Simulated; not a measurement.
**SnO (Romarchite): a single-point run**

Wanted: field gradients for SnO (Romarchite).

Program: an electronic-structure code. Level of theory: DFT, PBE, plane-wave PAW, default files, scalar-relativistic. These are calculated values, not measurements.

**Experimental background.**

The phase meant is tetragonal SnO (α-PbO type, P4/nmm). In ¹¹⁹Sn Mössbauer spectra of a reference powder, the major doublet has a quadrupole splitting of 1.38 ± 0.01 mm/s, stable from 20 to 300 K, and an isomer shift relative to BaSnO₃ that rises on cooling to 2.85 ± 0.01 mm/s at 20 K [1].

Resistivity of polycrystalline powder places the insulator–metal transition near 6 GPa, or near 5 GPa in the same paper's phase diagram [5]; earlier infrared and x-ray work quoted there gives about 5 GPa at room temperature, without structural change [5]. The superconducting onset is 1.3 K at 5.8 GPa and 1.7 K at 7.9 GPa, where zero resistivity is reached at 0.8 K [5]. By the criterion of a 10% resistivity drop, Tc peaks at 1.4 K at 9.3 GPa and falls to about 0.4 K at 16.2 GPa [5].

Tauc plots give an indirect gap of 0.68 eV from photoconductance of an ALD-grown transistor channel containing minority SnO₂, and a direct gap of 2.9 eV from absorption of an ALD film [6]. The exponent printed for the direct plot is that of an indirect gap, but the result lies near the usual direct gap of about 2.7 eV.

Unintentionally doped (001) MBE films have in-plane Seebeck coefficients at room temperature of 480 ± 45 and 523 ± 7 μV/K on YSZ(001), and 616 ± 26 μV/K for a textured film on Al₂O₃(0001), at Hall hole densities of 2.5, 3.8 and 4.8 × 10¹⁸ cm⁻³ respectively [2]. This rise with hole density is the reverse of simple single-band behaviour, so the films do not form a plain doping series.

A sputtered film annealed in air shows Raman peaks at 112.1 and 211 cm⁻¹, assigned to A1g and B1g respectively [4]; the positions are as usual, but the accepted labels are the reverse.

In mixed-valence films under copper oxide, the fitted Sn²⁺ 4d5/2 and 4d3/2 levels lie at 25.6 and 26.7 eV [4]. A calculation without spin-orbit coupling gives a single 4d level, to be compared with their weighted mean, about 0.4 eV deeper than 4d5/2.

Least secure are two XPS features of a mixed SnO₂/SnO powder: an O 1s component at 530.1 eV, which overlaps strongly with that of SnO₂, and a valence-band shoulder near 2.8 eV, attributed to Sn 5s-derived states of SnO by comparison with a summed spectrum [3].

Sources

[1] "Debye Temperature Evaluation for Secondary Battery Cathode of α-SnxFe1−xOOH Nanoparticles Derived from the 57Fe- and 119Sn-Mössbauer Spectra" (2024, doi:10.3390/ijms25052488)
[2] "Plasma-assisted molecular beam epitaxy of SnO(001) films: Metastability, hole transport properties, Seebeck coefficient, and effective hole mass" (2020, arXiv:2007.13448)
[3] "Structural and electronic phase evolution of Tin dioxide" (2016, arXiv:1606.08137)
[4] "Low Temperature Processed Complementary Metal Oxide Semiconductor (CMOS) Device by Oxidation Effect from Capping Layer" (2015, doi:10.1038/srep09617)
[5] "Superconductivity in SnO: a Nonmagnetic Analog to Fe-based Superconductors?" (2010, arXiv:1009.3787)
[6] "Defect density of states of tin oxide and copper oxide p-type thin-film transistors" (2024, arXiv:2412.09533)

This is context; the session makes no direct comparison.

## 1. Starting point

It takes space group P4/nmm (No. 129, tetragonal). The conventional cell has a = 3.799 Å, b = 3.799 Å, c = 4.841 Å, α = 90.00°, β = 90.00°, γ = 90.00°. Around Sn (site symmetry 4mm) lie 4 O at 2.22 Å. Around O (site symmetry -4m2) lie 4 Sn at 2.22 Å.

Coordinates:

```
CELL_PARAMETERS angstrom
3.79860 0.00000 0.00000
0.00000 3.79860 0.00000
0.00000 0.00000 4.84080
ATOMIC_POSITIONS crystal
Sn 0.50000 0.00000 0.23690
Sn 0.00000 0.50000 0.76310
O 0.00000 0.00000 0.00000
O 0.50000 0.50000 0.00000
```

## 2. Running it

File input.yaml:

```yaml
crystal:
  lattice:
    - [3.7986, 0.0, 0.0]
    - [0.0, 3.7986, 0.0]
    - [0.0, 0.0, 4.8408]
  atoms:
    - { symbol: Sn, position: [0.5, 0.0, 0.2369] }
    - { symbol: Sn, position: [0.0, 0.5, 0.7631] }
    - { symbol: O, position: [0.0, 0.0, 0.0] }
    - { symbol: O, position: [0.5, 0.5, 0.0] }
kpoints:
  mp_grid: { grid: [12, 12, 10] }
scf:
  occupations: { method: methfessel_paxton, width: 2.0 }
  max_iter: 50
hamiltonian:
  xc: pbe
  pseudopotentials: { kind: paw }
output:
  forces: true
  stress: true
  populations: true
  efg:
    quadrupole_moments_barn: { Sn: -0.132, O: -0.02558 }
    contact_densities: true
```

On the command line:

```sh
> dft run input.yaml --threads 1 --pin off --max-ram 3072MiB --backend cpu --events-out ev --progress --plain --runs-dir out
```

What it wrote:

```text
Warning: RAYON_NUM_THREADS=1 ignored (pool sized by the plan → 1); use --threads N
band count auto-derived: 32 (N_el = 40.0; filled up to band 20; 24 by the electrons, moments and atoms)
Sn: output.efg is read without spin–orbit coupling, which moves field gradients at and beside such atoms by some per cent and up to a factor of two; PAW files take it under magnetization.noncollinear and magnetization.spin_orbit
Engine: dft, x86_64-unknown-linux-gnu
Pseudopotentials: kind: paw
Pseudopotential: Sn, paw, valence charge 14, recommended cutoff 420 eV (normal), Sn.paw
Pseudopotential: O, paw, valence charge 6, recommended cutoff 420 eV (normal), O.paw
Functional definition: PBE
  parameter kappa = 0.804
  parameter beta = 0.06672455060314922
  exchange = pbe_x(kappa = kappa, mu = beta*pi^2/3)
  correlation = pbe_c(beta = beta)
Crystal: 4 atoms, lattice volume = 69.850 Å³
Basis set: ecut = 420 eV, 1361 PW (Γ), exchange–correlation on 54×54×72 points (8 copies of the dense FFT grid, shifted against one another)
Bands: 32, of which v1, the nominal top of the filled ones, is band 20 counted from 1 (19 counted from 0)
Symmetry: 16 space group operations
Space group: P4/nmm (ITA 129), of the structure as read, at distance tolerance 4.1e-5 Å
k-points: 168 of 1440
Non-local potential: Sn, projectors of the file, l = 0: 2, l = 1: 2, l = 2: 2, l = 3: 2
Non-local potential: O, projectors of the file, l = 0: 2, l = 1: 2, l = 2: 1
PAW form: soft (Blöchl's): semilocal exchange-correlation on the pseudo side does not see the compensation charge
PAW one-centre angular grid: Sn, 590 points (default); XC on 64 Gauss nodes
PAW one-centre angular grid: O, 110 points (default); XC on 64 Gauss nodes
Initial density: superposition of atomic densities (neutral atoms: chi_scale 0, normalization atom), corrected by the library's trained network
Initial wavefunctions: pseudopotential atomic-orbital guess
Functional: x = pbe(κ = 0.804, μ = 0.2195149727645171), c = pbe(β = 0.06672455060314922)
SCF iter   1: F=—  HF=-13183.050709 eV  |F-HF|=—  |Δ(HF+E_count)|=         —  Δρ=3.22e-3  dr2=4.28e-3  ethr=1.77e-3  ⟨swp⟩=7.4  Hψ=25823  notcnv=0
preconditioner: auto → Kerker (q_TF=auto, 2.486 Å⁻¹)  [metal: Δε(μ)=0.152 eV  Ē_g=22.622 eV  σ=2.000 eV  W_gap=0.06  n_scr=18 (ndim 8)  ℏωp=28.1 eV  f_vac=0.019  D(μ)=0.37/eV (n_scr^D=0)]
SCF iter   2: F=—  HF=-13183.049630 eV  |F-HF|=—  |Δ(HF+E_count)|=   1.08e-3  S|Δr|=    0.00e0  Δρ=1.82e-3  dr2=1.38e-3  ethr=1.07e-5  ⟨swp⟩=2.0  Hψ=8602  notcnv=0
SCF iter   3: F=—  HF=-13183.049737 eV  |F-HF|=—  |Δ(HF+E_count)|=   1.07e-4  S|Δr|=    0.00e0  Δρ=5.63e-4  dr2=1.90e-4  ethr=3.45e-6  ⟨swp⟩=2.5  Hψ=9361  notcnv=0
SCF iter   4: F=—  HF=-13183.049718 eV  |F-HF|=—  |Δ(HF+E_count)|=   1.88e-5  S|Δr|=    0.00e0  Δρ=1.86e-4  dr2=1.28e-5  ethr=4.76e-7  ⟨swp⟩=2.0  Hψ=9219  notcnv=0
SCF iter   5: F=—  HF=-13183.049713 eV  |F-HF|=—  |Δ(HF+E_count)|=   5.62e-6  S|Δr|=    0.00e0  Δρ=6.92e-5  dr2=2.78e-6  ethr=3.21e-8  ⟨swp⟩=2.0  Hψ=9092  notcnv=0
SCF iter   6: F=—  HF=-13183.049712 eV  |F-HF|=—  |Δ(HF+E_count)|=   1.20e-6  S|Δr|=    0.00e0  Δρ=2.28e-5  dr2=3.64e-7  ethr=6.95e-9  ⟨swp⟩=2.0  Hψ=8697  notcnv=0
SCF iter   7: F=-13183.049712 eV  HF=-13183.049712 eV  |F-HF|=1.57e-8  |Δ(HF+E_count)|=   1.37e-7  S|Δr|=    0.00e0  Δρ=6.38e-6  dr2=3.28e-8  ethr=2.50e-10  ⟨swp⟩=6.0  Hψ=21760  notcnv=0
SCF 1 converged in 7 iterations: F = -13183.049712 eV  dr2 = 3.28e-8
SCF converged after 7 iterations
Stability not checked: this state was not tested for a lower state beside it, because cold or Methfessel-Paxton smearing, or corrected tetrahedra, fill the levels in a way that the test cannot read (fill_not_monotonic; see scf.lower_state_search)
Free energy (F): -13183.049712 eV
Harris-Foulkes:  -13183.049712 eV  (|F-HF|=1.57e-8)
Internal energy: -13183.900587 eV  (E = F + TS)
E sigma→0 (E₀):  -13183.262431 eV
Entropy (-TS):   0.850876 eV (212.719 meV/atom)
Fermi energy:    10.294021 eV
Step filling:    the computed levels leave a gap of 0.0481 eV = 0.0 smearing widths at the electron count; against every level under it full and every level over it empty, smearing changes F+E_penalty+E_count by +296.429 meV and its σ→0 estimate by +83.711 meV
--- Per-component energies (eV) ---
  E_band       = -184.101861
  E_kinetic    = 724.731188
  E_local      = -2674.319786  (includes V_loc(G=0)·N_el)
  E_nonlocal   = 32.229831
  E_hartree    = 1448.840704
  E_xc         = -913.009517
  E_vxc        = -380.809939  (∫ρ·V_xc dr)
  E_paw        = -8590.072219  (= ΣΔE_a)
  E_vpaw       = -783.627250  (= ΣTr[D̂ρ^β])
  E_aug_tail   = 0.004833  (compensation charges beyond the density's cutoff)
  E_ewald      = -3212.305623
  E_smearing   = 0.850876  (= −TS)
  E_closure    = -0.000000  (closes the sum)
  Σ components = -13183.049712   (vs F -13183.049712, Δ=0.00e0)
--- Forces (eV/Å), atoms counted from 1 ---
  atom   1  Sn     0.00000000     0.00000000     0.46253433
  atom   2  Sn     0.00000000     0.00000000    -0.46253433
  atom   3  O      0.00000000     0.00000000     0.00000000
  atom   4  O      0.00000000     0.00000000     0.00000000
  max |Σ_I F_I| component: 5.55e-17 eV/Å
--- Stress (GPa, compression-positive) ---
        3.154155       0.000000       0.000000
        0.000000       3.154155       0.000000
        0.000000       0.000000       2.510783
  P = ⅓ Tr σ = 2.9397 GPa (29.397 kbar)
--- PAW observables at the nuclei: V_zz in 10²¹ V/m², potentials from the cell's mean, atoms counted from 1 ---
  atom   1  Sn V_zz =   -17.256100   η = 0.0000   by run symmetry: allowed   C_q = +55.0771 MHz
            electrostatic potential = -8173.162991 V   contact ρ = 1236414.243416 e/Å³
  atom   2  Sn V_zz =   -17.256100   η = 0.0000   by run symmetry: allowed   C_q = +55.0771 MHz
            electrostatic potential = -8173.162991 V   contact ρ = 1236414.243416 e/Å³
  atom   3  O  V_zz =    +0.757103   η = 0.0000   by run symmetry: allowed   C_q = -0.4683 MHz
            electrostatic potential = -625.734123 V   contact ρ = 2159.092554 e/Å³
  atom   4  O  V_zz =    +0.757103   η = 0.0000   by run symmetry: allowed   C_q = -0.4683 MHz
            electrostatic potential = -625.734123 V   contact ρ = 2159.092554 e/Å³
--- Band table (eV; the first three rows and the last of 168) ---
  k-point 0: bands = ["-12.0364", "-11.5860", "-11.5860", "-11.5858", "-11.5422", "-11.5322", "-11.4856", "-11.4824", "-11.4566", "-11.4566", "-10.2488", "-7.5451", "2.3407", "3.3406", "3.7253", "3.7253", "6.5350", "6.8475", "6.8475", "10.0832", "12.1930", "14.4201", "14.7624", "14.7624", "15.7948", "15.7948", "16.8197", "17.2120", "21.0158", "22.4640", "25.2126", "25.2126"]
  k-point 1: bands = ["-12.0349", "-11.5874", "-11.5837", "-11.5837", "-11.5411", "-11.5310", "-11.4868", "-11.4836", "-11.4592", "-11.4592", "-10.2453", "-7.5451", "2.0103", "3.7355", "3.7355", "3.7733", "6.5277", "6.8462", "6.8462", "9.9973", "12.0560", "14.3967", "14.3967", "14.4830", "16.2206", "16.2206", "16.7621", "17.2891", "21.3994", "22.4880", "25.0751", "25.0751"]
  k-point 2: bands = ["-12.0309", "-11.5915", "-11.5772", "-11.5772", "-11.5379", "-11.5274", "-11.4900", "-11.4871", "-11.4664", "-11.4664", "-10.2360", "-7.5453", "1.5290", "3.7633", "3.7633", "4.5581", "6.5113", "6.8424", "6.8424", "9.6889", "11.8310", "13.8544", "13.8544", "14.4502", "16.8400", "16.9279", "16.9279", "17.5050", "22.3439", "22.5556", "24.7369", "24.7395"]
  k-point 167: bands = ["-11.9484", "-11.9484", "-11.5524", "-11.5524", "-11.5207", "-11.5207", "-11.4894", "-11.4894", "-11.4559", "-11.4559", "-8.4507", "-8.4507", "1.0077", "1.0077", "4.4076", "4.4076", "7.3601", "7.3601", "7.5158", "7.5158", "12.3941", "12.3941", "14.1047", "14.1047", "15.7020", "15.7020", "20.2010", "20.2010", "23.7155", "23.7155", "23.8470", "23.8470"]
--- Löwdin populations: 4 sites ---
  site symbol       q [e]
     0     Sn     13.1610
     1     Sn     13.1610
     2      O      6.7709
     3      O      6.7709
  spilling = 0.003402 (of n_electrons = 40.000000)
```

It took 13 s on 1 thread of Intel Xeon 6975P-C (Granite Rapids), shared host; peak memory 0.62 GiB.

## 3. A second look at the input

The program finished normally, with warnings (gradients without spin orbit). Convergence says nothing about whether the input makes sense.

The suspect setting: scf.occupations.method is methfessel_paxton; scf.occupations.width is 2.0. A smearing of this width stands for electrons at many thousands of kelvin; it empties bonding states and fills antibonding ones.

Run again and compare: set scf.occupations.method to fermi_dirac and scf.occupations.width to 0.02.

## 4. A check with that setting changed

Other changes include kpoints.mp_grid, scf.max_iter.

Edit input.yaml of step 2 so:

```diff
@@ -11,6 +11,5 @@
 kpoints:
-  mp_grid: { grid: [12, 12, 10] }
+  mp_grid: { grid: [8, 8, 6] }
 scf:
-  occupations: { method: methfessel_paxton, width: 2.0 }
-  max_iter: 50
+  occupations: { method: fermi_dirac, width: 0.02 }
 hamiltonian:
```

On the command line:

```sh
> dft run input.yaml --threads 1 --pin off --max-ram 3072MiB --backend cpu --events-out ev --progress --plain --runs-dir out
```

The main lines of its log:

```text
[...]
Basis set: ecut = 420 eV, 1361 PW (Γ), exchange–correlation on 54×54×72 points (8 copies of the dense FFT grid, shifted against one another)
[...]
k-points: 60 of 384
[...]
SCF iter   1: F=—  HF=-13183.345531 eV  |F-HF|=—  |Δ(HF+E_count)|=         —  Δρ=1.55e-3  dr2=1.10e-3  ethr=1.77e-3  ⟨swp⟩=6.2  Hψ=6760  notcnv=0
preconditioner: auto → Resta (q_TF=auto, 2.486 Å⁻¹)  ε∞=3.4  [insulator: Δε(μ)=0.065 eV  Ē_g=18.171 eV  σ=0.020 eV  W_gap=0.67  n_scr=18 (ndim 8)  ℏωp=28.1 eV  f_vac=0.019  D(μ)=0.18/eV (n_scr^D=0)  ε∞_Penn≈3.4]
SCF iter   2: F=—  HF=-13183.345432 eV  |F-HF|=—  |Δ(HF+E_count)|=   9.88e-5  Δρ=9.23e-4  dr2=3.60e-4  ethr=2.75e-6  ⟨swp⟩=2.1  Hψ=3344  notcnv=0
[...]
SCF iter   6: F=—  HF=-13183.345800 eV  |F-HF|=—  |Δ(HF+E_count)|=   9.93e-7  Δρ=1.31e-5  dr2=1.26e-7  ethr=1.06e-8  ⟨swp⟩=2.0  Hψ=1932  notcnv=0
SCF iter   7: F=-13183.345800 eV  HF=-13183.345800 eV  |F-HF|=7.40e-10  |Δ(HF+E_count)|=   1.36e-7  Δρ=4.16e-6  dr2=1.54e-8  ethr=2.50e-10  ⟨swp⟩=5.5  Hψ=5516  notcnv=0
[...]
SCF converged after 7 iterations
Free energy (F): -13183.345800 eV
[...]
E sigma→0 (E₀):  -13183.345660 eV
[...]
Fermi energy:    10.115456 eV
[...]
  P = ⅓ Tr σ = 4.8101 GPa (48.101 kbar)
[...]
```

Run time: 4.6 s. Hardware: 1 thread of Intel Xeon 6975P-C (Granite Rapids), shared host; peak memory 0.48 GiB.

Like atoms gathered into sites:

| site | atoms | first shell | V_zz (10²¹ V/m²) | η | C_Q (MHz) |
| --- | --- | --- | --- | --- | --- |
| Sn | 1, 2 | 4 O at 2.22 Å | -17.62 | 0.00 | – |
| O | 3, 4 | 4 Sn at 2.22 Å | 0.11 | 0.00 | -0.067 (¹⁷O) |

V_zz is the principal component of the electric field gradient with the largest magnitude, η = (V_xx − V_yy)/V_zz and C_Q = eQV_zz/h. Quadrupole moments are those of Pyykkö's year-2017 table. A dash under C_Q marks elements without a common quadrupolar isotope.

```tsv
run	ending	energy change	pressure (GPa)	gap (eV)	force (eV/Å)	cycles	time
first try	converged	+20.8 meV/atom (σ→0)	2.9	0.05	0.46	7	13 s
second try	converged	0	4.8	0.06	0.50	7	4.6 s
```

## 5. Outcome

| quantity | value |
| --- | --- |
| first try | converged, 7 SCF cycles |
| fault in the input | smearing far too wide |
| second try | converged, 7 SCF cycles |
| energy (zero set by the potentials) | -13183.3458 eV |
| pressure | 4.81 GPa |
| gap on the mesh | 0.06 eV |
| largest force | 0.503 eV/Å |
| largest V_zz in size | 17.62 × 10²¹ V/m² at Sn |

Both runs converge, but the first lies +20.8 meV/atom from the second (σ→0 energies, a poor extrapolation at such a width); on mending, the pressure goes from 2.9 to 4.8 GPa, the largest force goes from 0.46 to 0.50 eV/Å. The second, on usual settings, is the one to trust of the two, though its own convergence isn't tested here. The largest force in the second run is 0.503 eV/Å, so the atoms are not at their relaxed places.
